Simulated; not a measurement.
The cell is CdAs₂ (I4_122) from a database structure; cell and atoms were relaxed with r2SCAN. Space group I4_122 (No. 98), tetragonal; conventional cell a = 8.050 Å, c = 4.709 Å, 25.43 Å³ an atom. Cd is surrounded by 4 As at 2.72 Å; As is surrounded by 2 As at 2.44 Å and 2 Cd at 2.72 Å.

```yaml
crystal:
  lattice:
    - [-4.02523, 4.02523, 2.35432]
    - [4.02523, -4.02523, 2.35432]
    - [4.02523, 4.02523, -2.35432]
  atoms:
    - { symbol: Cd, position: [0.75000, 0.25000, 0.50000] }
    - { symbol: Cd, position: [0.00000, 0.00000, 0.00000] }
    - { symbol: As, position: [0.37500, 0.56292, 0.68792] }
    - { symbol: As, position: [0.31292, 0.12500, 0.68792] }
    - { symbol: As, position: [0.87500, 0.68708, 0.31208] }
    - { symbol: As, position: [0.43708, 0.62500, 0.31208] }
```

4 runs of a PAW code on this cell differ in the functional (and in the settings that go with it). Levels are in eV from each run's valence top; v1 is the last filled band, c1 the first empty one.

Run A, mean stress -0.1 GPa (compression positive):

| point | v5 | v3 | v1 | c1 | c2 | c3 |
| --- | --- | --- | --- | --- | --- | --- |
| Γ | -2.74 | -2.09 | -0.93 | 0.92 | 3.58 | 3.96 |
| X | -2.65 | -1.66 | -0.67 | 2.12 | 2.70 | 2.71 |
| M | -1.61 | -0.89 | 0.00 | 1.49 | 2.28 | 2.28 |

Run B, mean stress +1.8 GPa (compression positive):

| point | v5 | v3 | v1 | c1 | c2 | c3 |
| --- | --- | --- | --- | --- | --- | --- |
| Γ | -2.50 | -1.99 | -0.86 | 0.27 | 2.96 | 3.26 |
| X | -2.45 | -1.50 | -0.64 | 1.53 | 2.06 | 2.07 |
| M | -1.49 | -0.84 | 0.00 | 0.89 | 1.65 | 1.65 |

Run C, mean stress 0.0 GPa (compression positive):

| point | v5 | v3 | v1 | c1 | c2 | c3 |
| --- | --- | --- | --- | --- | --- | --- |
| Γ | -2.59 | -2.02 | -0.87 | 0.62 | 3.30 | 3.60 |
| X | -2.54 | -1.57 | -0.67 | 1.77 | 2.36 | 2.41 |
| M | -1.55 | -0.87 | 0.00 | 1.18 | 1.94 | 1.94 |

Run D, mean stress -3.0 GPa (compression positive):

| point | v5 | v3 | v1 | c1 | c2 | c3 |
| --- | --- | --- | --- | --- | --- | --- |
| Γ | -2.48 | -1.97 | -0.86 | 0.14 | 2.93 | 3.18 |
| X | -2.43 | -1.49 | -0.63 | 1.47 | 1.97 | 2.01 |
| M | -1.46 | -0.82 | 0.00 | 0.76 | 1.60 | 1.60 |

Problem. Match the runs to LDA, PBE, r2SCAN, HSE06.

Solution. A is HSE06, B is PBE, C is r2SCAN, D is LDA. In order of the gap: LDA 0.06, PBE 0.24, r2SCAN 0.62, HSE06 0.92 eV.

Calculated for a static, non-magnetic cell.

The runs are scalar-relativistic, without spin-orbit coupling.

The stress of a hybrid is loosely converged in these runs.

Gaps or overlaps of about a tenth of an eV are at the limit of these meshes: between the points read a gap can be smaller or closed.

The meshes of the hybrids are coarse, so their gaps aren't converged to the digits shown.

Wall time of the runs with 6 atoms in the input: LDA single point, 12 s on 2 threads; PBE band structure, 20 s on 2 threads; r2SCAN single point, 22 s on 2 threads; PBE relaxation, 26 s on 2 threads; r2SCAN relaxation, 70 s on 2 threads; HSE06 single point, 83 s on one NVIDIA H100 GPU, with 2 threads. They ran on 2 threads of AMD EPYC 7R13 (Zen 3), plus one NVIDIA H100 GPU for one of the runs. The times give a sense of scale, and aren't a controlled comparison. The hosts were shared with other jobs. The program was a development build.
